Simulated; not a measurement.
NaHF2 (R-3m), one atom moved over a plane

Computed with an electronic-structure code, DFT LDA, scalar-relativistic, plane waves, PAW. Settings: plane waves to 420 eV, k-mesh 9×9×9 (Γ-centred), Gaussian smearing 0.05 eV. No spin polarisation. Energies are free energies at this smearing, counted from the undisturbed cell; pressure is positive in compression.

The undisturbed cell (as given, not relaxed at this level; it stands at -7.0 GPa, and it needn't be the usual structure):

```xyz
4
Lattice="1.7284 0.9979 4.6389 -1.7284 0.9979 4.6389 0.0000 -1.9958 4.6389" Properties=species:S:1:pos:R:3 pbc="T T T"
Na    0.0000    0.0000    0.0000
H     0.0000    0.0000    6.9583
F     0.0000    0.0000    5.7058
F     0.0000    0.0000    8.2108
```

Atom 1 (Na) is moved by p along (1.000, 0.000, 0.000) and q along (0.000, 1.000, 0.000) (Å), all else fixed. Points are written (p, q).

Energy above the undisturbed cell in eV/cell (a dash: not computed):

| p \ q | -0.600 | -0.300 | 0.000 | 0.300 | 0.600 |
| --- | --- | --- | --- | --- | --- |
| -0.600 | ? | 1.11 | 0.78 | 1.11 | ? |
| -0.300 | 1.03 | – | ? | – | 1.03 |
| 0.000 | 0.82 | 0.16 | 0.00 | 0.16 | 0.82 |
| 0.300 | 1.03 | – | ? | – | 1.03 |
| 0.600 | ? | 1.11 | 0.78 | 1.11 | ? |

Problem. Fill in the withheld energies.

Solution. (-0.600, -0.600): 2.07; (-0.600, 0.600): 2.07; (-0.300, 0.000): 0.16; (0.300, 0.000): 0.16; (0.600, -0.600): 2.07; (0.600, 0.600): 2.07.

Timing: 8 of the runs behind this (LDA single point; inputs of 4 atoms) took 1.9 to 15 s of wall time each (median 9 s), on one thread (processor not recorded). The program was a development build.
